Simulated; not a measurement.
Runs of the program on Sn2Ir. It takes space group Fm-3m (No. 225, cubic). The conventional cell has a = 6.338 Å, b = 6.338 Å, c = 6.338 Å, α = 90.00°, β = 90.00°, γ = 90.00°. Ir (site symmetry m-3m) is surrounded by 8 Sn at 2.74 Å. Sn (site symmetry -43m) has 4 Ir at 2.74 Å as nearest neighbours.

| task | level | cell | k mesh | smearing | atoms under strain | gap on the mesh (eV) | pressure (GPa) | relaxed volume (Å³/atom) |
| --- | --- | --- | --- | --- | --- | --- | --- | --- |
| single point | PBE | as given | 7 × 7 × 7 | gaussian 0.019 eV | - | none | 5.2 | - |
| single point | PBE | as given | 7 × 7 × 7 | gaussian 0.016 eV | - | none | 5.2 | - |
| relaxation of cell and atoms | PBEsol+D4 | relaxed | 7 × 7 × 7 | fermi-dirac 0.05 eV | - | none | 0.0 | 20.88 |
| single point | PBE | as given | 7 × 7 × 7 | gaussian 0.018 eV | - | none | 5.2 | - |
| relaxation of cell and atoms | PBE+D4 | relaxed | 7 × 7 × 7 | fermi-dirac 0.05 eV | - | none | 0.0 | 21.40 |
| single point | PBE | as given | 7 × 7 × 7 | gaussian 0.024 eV | - | none | 5.2 | - |
| single point | PBE | as given | 7 × 7 × 7 | gaussian 0.023 eV | - | none | 5.2 | - |
| relaxation of cell and atoms | PBEsol+D3(BJ) | relaxed | 7 × 7 × 7 | fermi-dirac 0.05 eV | - | none | 0.0 | (a) |
| single point | PBE | as given | 7 × 7 × 7 | gaussian 0.021 eV | - | none | 5.2 | - |
| elastic constants | LDA | as given | 5 × 5 × 5 | fermi-dirac 0.05 eV | relaxed | none | -1.9 | - |
| single point | PBE | as given | 7 × 7 × 7 | gaussian 0.022 eV | - | none | 5.2 | - |
| single point | PBE | as given | 7 × 7 × 7 | gaussian 0.02 eV | - | none | 5.2 | - |

Alike in all rows: potentials or basis built-in PAW; no spin polarisation; cutoff (eV) 420.

**Question.** Estimate the missing entries.

**Answer.** (a) 20.66.

Caveats: the plane-wave basis is chosen anew once the cell has moved, so the energies of steps on either side of that aren't comparable (some runs); pairwise dispersion overbinds metals, which lowers pressure and volume (some runs); the PAW data sets come from PBE, with cores solved anew for the run's functional, which leaves a small shift of forces and pressure (some runs); elastic constants of metals need much finer meshes, so these are rough (some runs).

A k mesh can miss the band edges, and the runs leave out spin-orbit coupling on Ir, Sn.

A gap of «none» marks a metal or a gap under the smearing width.

Wall-clock times with 3 atoms in the input: PBE single point (8 runs), 1.3 to 1.7 s each; PBE+D4 cell relaxation, 6.4 s; PBEsol+D3(BJ) cell relaxation, 7.3 s; PBEsol+D4 cell relaxation, 7.9 s; LDA elastic-constant run, 13 s. They ran on one thread of Intel Xeon at 2.3 GHz. Launch command: `dft run input.yaml --threads 1 --pin off --max-ram 3584MiB --backend cpu --events-out ev --progress --plain --runs-dir out`. This isn't a like-for-like benchmark. The hosts were shared, so the times are rough. The program was a development build.
